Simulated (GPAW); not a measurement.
Crystal: Zr.

```xyz
2
Lattice="3.2320 0.0000 0.0000 -1.6160 2.7990 0.0000 0.0000 0.0000 5.1470" Properties=species:S:1:pos:R:3 pbc="T T T"
Zr    1.6160    0.9330    3.8603
Zr    0.0000    1.8660    1.2868
```

- Program: GPAW 26.7.0
- Task: relaxation of cell and atoms
- Functional: revPBE
- Dispersion: D3(BJ)
- Potentials or basis: the program's PAW data sets (release 1.2.1) made for this functional
- Cutoff: 600 eV
- Basis: pw
- k mesh: 9 × 9 × 5
- Occupations: fermi-dirac, width 0.05 eV
- Spin: no spin polarisation

At the start: pressure -5.0 GPa; volume 23.28 Å³/atom.

Problem. Where does the relaxation end?

Solution. Over 7 steps the energy falls by 19.9 meV/atom and the volume is 22.03 Å³/atom (-5.4 %); space group P6_3/mmc (No. 194, to 0.05 Å).

Step by step:
```csv
step,energy change (eV),largest force (eV/Å),pressure (GPa),volume (Å³)
1,0.0000,0.0000,-5.04,46.56
2,-0.0192,0.0000,-3.70,45.84
3,-0.0390,0.0000,0.16,43.99
4,-0.0392,0.0000,0.03,44.04
5,-0.0397,0.0000,-0.15,44.11
6,-0.0398,0.0000,-0.11,44.09
7,-0.0398,0.0000,-0.03,44.05
```

Final structure:
```
Zr
1.0
     3.16070    0.00000    0.00000
    -1.58035    2.73725    0.00000
     0.00000    0.00000    5.09161
Zr
2
Direct
  0.66667 0.33333 0.75000
  0.33333 0.66667 0.25000
```

Caveat: the real-space grid changes only in steps as the cell moves; pairwise dispersion overbinds metals, which lowers pressure and volume.

The revPBE+D3(BJ) cell relaxation behind this (2 atoms in its input) needed 3 min of wall time on one thread of Arm Neoverse V1. The host was shared, so the time is rough.
